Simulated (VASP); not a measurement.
A run of VASP 6.6.1 is set up as follows.

The input INCAR:

```
SYSTEM = MgO2
PREC     = Accurate       ! precision mode
ENCUT    = 600            ! plane-wave cutoff, eV
EDIFF    = 1E-7           ! SCF threshold, eV
ISMEAR   = -1             ! smearing method
SIGMA    = 0.05           ! smearing width, eV
LREAL    = .FALSE.        ! projectors in reciprocal space
LASPH    = .TRUE.         ! aspherical terms in the spheres
NELM     = 80             ! most SCF steps
ALGO     = Fast           ! electronic algorithm
ISIF     = 3              ! what is computed and relaxed
LWAVE    = .FALSE.        ! write WAVECAR
LCHARG   = .FALSE.        ! write CHGCAR
GGA      = PE             ! functional
LUSE_VDW = .TRUE.       
IVDW_NL  = 2            
BPARAM   = 10.0         
CPARAM   = 0.0093       
IBRION   = 2              ! ionic algorithm
NSW      = 60             ! ionic steps
EDIFFG   = -0.01          ! ionic threshold
```

KPOINTS

```
Automatic mesh
0
G
  6 6 6
  0 0 0
```

File POSCAR:

```
MgO2
1.0
    4.8286124700      0.0000000000      0.0000000000
    0.0000000000      4.8286124700      0.0000000000
    0.0000000000      0.0000000000      4.8286124700
Mg O
4 8
Direct
    0.0000000000      0.0000000000      0.0000000000
    0.5000000000      0.0000000000      0.5000000000
    0.5000000000      0.5000000000      0.0000000000
    0.0000000000      0.5000000000      0.5000000000
    0.5894244400      0.9105755600      0.0894244400
    0.9105755600      0.0894244400      0.5894244400
    0.0894244400      0.5894244400      0.9105755600
    0.4105755600      0.4105755600      0.4105755600
    0.5894244400      0.5894244400      0.5894244400
    0.9105755600      0.4105755600      0.0894244400
    0.0894244400      0.9105755600      0.4105755600
    0.4105755600      0.0894244400      0.9105755600
```

Potentials or basis: VASP PAW PBE potentials, release 64 (Mg, O).

Run with:

```console
$ cat potpaw_PBE.64/Mg/POTCAR potpaw_PBE.64/O/POTCAR > POTCAR
$ mpirun -np 1 vasp_std > vasp.out
```

(1) Estimate the space group after relaxing (to 0.05 Å).

(2) Estimate the relaxed cell.

Results:

(1) Pa-3 (No. 205).

(2) a = 4.868 Å, b = 4.868 Å, c = 4.868 Å, α = 90.00°, β = 90.00°, γ = 90.00°.

The VASP run behind this (12 atoms in its input) took 7.2 min of wall time on one MPI rank of Intel Xeon 6975P-C (Granite Rapids). The host was shared, so the time is rough.
